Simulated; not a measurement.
Input of a run:

input.yaml

```yaml
crystal:
  lattice:
    - [2.988, 0.0, 0.0]
    - [0.0, 2.988, 0.0]
    - [0.0, 0.0, 2.988]
  atoms:
    - { symbol: Pd, position: [0.5, 0.5, 0.5] }
    - { symbol: Cu, position: [0.0, 0.0, 0.0] }
kpoints:
  mp_grid: { grid: [9, 9, 9] }
scf:
  occupations: { method: fermi_dirac, width: 0.05 }
hamiltonian:
  xc: pbe
  pseudopotentials: { kind: all_electron, lapw: { basis_error: 0.001 } }
output:
  forces: true
  stress: true
  eigenvalues: true
  populations: true
```

Potentials or basis: all-electron LAPW, scalar-relativistic.

Command:

```sh
$ dft run input.yaml --threads 1 --pin off --max-ram 3072MiB --backend cpu --events-out ev --progress --plain --runs-dir out
```

Question: Estimate the band gap on the k mesh.

Answer: None (metal or under the smearing width).

Question: What does it give for the pressure?

Answer: 4.4 GPa.

The PBE single point behind this (2 atoms in its input) needed 7.1 s of wall time on one thread of Intel Xeon 6975P-C (Granite Rapids), with a peak memory of 0.37 GiB. The host was shared, and the program was a development build.
